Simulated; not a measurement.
# Settings compared: ThB₆

Run with:

```bash
dft run input.yaml --threads 1 --pin off --max-ram 2560MiB --backend cpu --events-out ev --progress --plain --runs-dir out
```

Input:

```yaml
crystal:
  lattice:
    - [4.142999, 0.0, 0.0]
    - [0.0, 4.142999, 0.0]
    - [0.0, 0.0, 4.142999]
  atoms:
    - { symbol: Th, position: [0.5, 0.5, 0.5] }
    - { symbol: B, position: [0.293, 0.0, 0.0] }
    - { symbol: B, position: [0.0, 0.293, 0.0] }
    - { symbol: B, position: [0.707, 0.0, 0.0] }
    - { symbol: B, position: [0.0, 0.707, 0.0] }
    - { symbol: B, position: [0.0, 0.0, 0.293] }
    - { symbol: B, position: [0.0, 0.0, 0.707] }
  symmetry: { tolerance: 0.0003 }
kpoints:
  mp_grid: { grid: [4, 4, 4], shift: [0, 0, 0] }
magnetization:
  spin_polarized: false
scf:
  occupations: { method: fermi_dirac }
hamiltonian:
  pseudopotentials: { kind: paw }
  xc: pbe
basis:
  ecutwfc: 420
output:
  forces: true
  stress: true
  eigenvalues: true
  write_density: true
  write_potential: true
  elf: true
  volumetric_format: npy
```

Origin of the cell: a database entry, scaled a little.

The smearing width isn't typed, so it takes its default of 0.1 eV.

Output of this run (shortened):

```
SCF iter   1: F=—  HF=-14172.333212 eV  Δρ=3.00e-3  dr2=3.56e-3
SCF iter   2: F=—  HF=-14172.333494 eV  Δρ=1.57e-3  dr2=9.42e-4
SCF iter   3: F=—  HF=-14172.333746 eV  Δρ=2.66e-4  dr2=3.96e-5
SCF iter   4: F=—  HF=-14172.333752 eV  Δρ=5.70e-5  dr2=2.39e-6
SCF iter   5: F=—  HF=-14172.333753 eV  Δρ=1.18e-5  dr2=1.55e-7
SCF iter   6: F=-14172.333753 eV  HF=-14172.333753 eV  Δρ=2.87e-6  dr2=8.59e-9
SCF 1 converged in 6 iterations: F = -14172.333753 eV  dr2 = 8.59e-9
SCF converged after 6 iterations
Free energy (F): -14172.333753 eV
Harris-Foulkes:  -14172.333753 eV  (|F-HF|=2.84e-9)
Internal energy: -14172.289253 eV  (E = F + TS)
E sigma→0 (E₀):  -14172.311503 eV
Entropy (-TS):   -0.044500 eV (-6.357 meV/atom)
Fermi energy:    14.019462 eV
--- Per-component energies (eV) ---
  E_band       = 76.097807
  E_kinetic    = 530.893051
  E_local      = -430.491032  (includes V_loc(G=0)·N_el)
  E_nonlocal   = 229.873535
  E_hartree    = 110.763031
  E_xc         = -584.494861
  E_vxc        = -410.232425  (∫ρ·V_xc dr)
  E_paw        = -12522.845110  (= ΣΔE_a)
  E_vpaw       = -65.472103  (= ΣTr[D̂ρ^β])
  E_aug_tail   = -0.000017  (compensation charges beyond the density's cutoff)
  E_ewald      = -1505.987850
  E_smearing   = -0.044500  (= −TS)
  Σ components = -14172.333753   (vs F -14172.333753, Δ=0.00e0)
--- Forces (eV/Å), atoms counted from 1 ---
  atom   1  Th     0.000000    -0.000000    -0.000000
  atom   2  B      2.448134    -0.000000     0.000000
  atom   3  B      0.000000     2.448134    -0.000000
  atom   4  B     -2.448134     0.000000    -0.000000
  atom   5  B     -0.000000    -2.448134     0.000000
  atom   6  B     -0.000000    -0.000000     2.448134
  atom   7  B     -0.000000    -0.000000    -2.448134
  max |Σ_I F_I| component: 4.45e-16 eV/Å
--- Stress (GPa, compression-positive) ---
       -2.006655      -0.000000       0.000000
       -0.000000      -2.006655      -0.000000
        0.000000       0.000000      -2.006655
  P = ⅓ Tr σ = -2.0067 GPa (-20.067 kbar)
```

The same input was run again with these changes:

1. `scf.occupations.width` default → 0.001; `basis.ecutwfc` 420 → "51.4 Ry"
2. `kpoints.mp_grid.grid` [4, 4, 4] → [3, 3, 3]; `hamiltonian.dispersion` default → d3bjatm; `scf.lower_state_search` default → "off"
3. `crystal.symmetry` { tolerance: 0.0003 } → { detect: false }
4. `scf.mixing_beta` default → 0.3; `scf.max_iter` default → 60

```csv
run,end,SCF iterations,P (GPa),max force component (eV/Å),gap on mesh (eV),moment (μB),ΔE(σ→0) (meV/atom)
base,converged,6,-2.01,2.448,none,–,0
1,converged,6,-2.01,2.466,none,–,0.19
2,converged,6,-4.96,2.378,none,–,–
3,converged,6,-2.01,2.448,none,–,0.00
4,input refused,0,–,–,–,–,–
```

Energies are compared only where functional, datasets, charge and starting cell are the same.

Not properties of the system: run 2 (too coarse or loose: `kpoints.mp_grid.grid` = [3, 3, 3]).

Caveats of the base run: no spin-orbit coupling, though heavy elements are present; the database entry stands far from equilibrium and may be faulty; the k mesh is coarse if the cell is a metal.

Time of the base run: 1.4 s on 1 thread of Arm Neoverse V2 (shared host), peak memory 0.32 GiB, from the program's own first density.
